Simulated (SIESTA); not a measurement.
Set up this calculation in SIESTA 5.4.2, as the native input.

```yaml
Task: band structure
Functional: PBEsol
Potentials_or_basis: PseudoDojo 0.4 standard (PBEsol files)
Basis: DZP (energy shift 0.003 Ry; two zetas on semicore shells)
Grid_cutoff: 800 Ry
Energy_shift: 0.003 Ry
k_mesh: 5 × 5 × 5
Occupations: fermi-dirac, width 0.05 eV
Spin: collinear spin, ferromagnetic start
Starting_moments: "[3.0, 3.0, 3.0, 3.0, 0.0, 0.0, 0.0, 0.0, 0.0, 0.0] μB"
```

Fe2O3 (Hematite):

```
CELL_PARAMETERS angstrom
2.51900 1.45435 4.59067
-2.51900 1.45435 4.59067
0.00000 -2.90869 4.59067
ATOMIC_POSITIONS crystal
Fe 0.35530 0.35530 0.35530
Fe 0.14470 0.14470 0.14470
Fe 0.64470 0.64470 0.64470
Fe 0.85530 0.85530 0.85530
O 0.55590 0.25000 0.94410
O 0.25000 0.94410 0.55590
O 0.94410 0.55590 0.25000
O 0.44410 0.75000 0.05590
O 0.75000 0.05590 0.44410
O 0.05590 0.44410 0.75000
```

One way to write it, as run:

Fe2O3.fdf

```
SystemName                      Hematite
SystemLabel                     Fe2O3
NumberOfSpecies                 2
NumberOfAtoms                   10
%block ChemicalSpeciesLabel
  1  26 Fe
  2   8 O
%endblock ChemicalSpeciesLabel

LatticeConstant                 1.0 Ang
%block LatticeVectors
     2.5190000000     1.4543453281     4.5906666667
    -2.5190000000     1.4543453281     4.5906666667
     0.0000000000    -2.9086906562     4.5906666667
%endblock LatticeVectors
AtomicCoordinatesFormat         Fractional
%block AtomicCoordinatesAndAtomicSpecies
     0.3553000000     0.3553000000     0.3553000000  1  Fe
     0.1447000000     0.1447000000     0.1447000000  1  Fe
     0.6447000000     0.6447000000     0.6447000000  1  Fe
     0.8553000000     0.8553000000     0.8553000000  1  Fe
     0.5559000000     0.2500000000     0.9441000000  2  O
     0.2500000000     0.9441000000     0.5559000000  2  O
     0.9441000000     0.5559000000     0.2500000000  2  O
     0.4441000000     0.7500000000     0.0559000000  2  O
     0.7500000000     0.0559000000     0.4441000000  2  O
     0.0559000000     0.4441000000     0.7500000000  2  O
%endblock AtomicCoordinatesAndAtomicSpecies

%block kgrid.MonkhorstPack
    5   0   0  0.0
    0   5   0  0.0
    0   0   5  0.0
%endblock kgrid.MonkhorstPack
XC.Functional                   GGA
XC.Authors                      PBEsol
PAO.BasisSize                   DZP
PAO.EnergyShift                 0.003 Ry
Mesh.Cutoff                     800 Ry
Spin                            polarized
%block DM.InitSpin
    1   3.000
    2   3.000
    3   3.000
    4   3.000
    5   0.000
    6   0.000
    7   0.000
    8   0.000
    9   0.000
   10   0.000
%endblock DM.InitSpin
OccupationFunction              FD
ElectronicTemperature           0.05 eV
MaxSCFIterations                200
SCF.MustConverge                false
SCF.Mixer.Method                Pulay
SCF.Mixer.Weight                0.1
SCF.Mixer.History               10
SCF.DM.Tolerance                5.0e-05
SCF.H.Tolerance                 1.0e-03 eV
WriteForces                     true
Charge.Mulliken                 end
BandLinesScale                  ReciprocalLatticeVectors
%block BandLines
    1    0.000000   0.000000   0.000000  \Gamma
   11    0.500000   0.000000   0.000000  L
    9    0.500000   0.233577  -0.233577  B1
    1    0.766423   0.500000   0.233577  B
   10    0.500000   0.500000   0.500000  Z
   10    0.000000   0.000000   0.000000  \Gamma
   14    0.366788   0.000000  -0.366788  X
    1    0.633212   0.366788   0.000000  Q
    5    0.500000   0.500000   0.000000  F
    4    0.633212   0.633212   0.233577  P1
    9    0.500000   0.500000   0.500000  Z
    1    0.500000   0.000000   0.000000  L
    7    0.766423   0.366788   0.366788  P
%endblock BandLines
%block PAO.Basis
  Fe 5
  n=3 0 2
    2.625 0.000
  n=4 0 2
    7.520 0.000
  n=3 1 2
    2.943 0.000
  n=4 1 1
    7.520
  n=3 2 2
    4.859 0.000
%endblock PAO.Basis
```

Potentials or basis: PseudoDojo 0.4 standard (PBEsol files), DZP (energy shift 0.003 Ry; two zetas on semicore shells).

Command:

```sh
$ siesta < Fe2O3.fdf > Fe2O3.out 2>&1
```

It gave:

- Pressure: -8.3 GPa
- Largest force: 0.757 eV/Å
- Band gap on the k mesh: none (metal or under the smearing width)
- Net moment: 14.79 μB per cell
- Site moments: Fe +3.38; O +0.21 μB

Caveat: short orbitals over semicore shells can move pressures by several GPa; the basis of atomic orbitals isn't converged, which shifts pressures, moduli and gaps; semilocal functionals often make such compounds metallic where correlation or magnetic order opens a gap, which also shifts bond lengths; only a ferromagnetic start was run, and an antiferromagnetic order may lie lower in energy.

It took 6.2 min on 1 thread of Arm Neoverse V1 (shared host), peak memory 0.56 GiB.
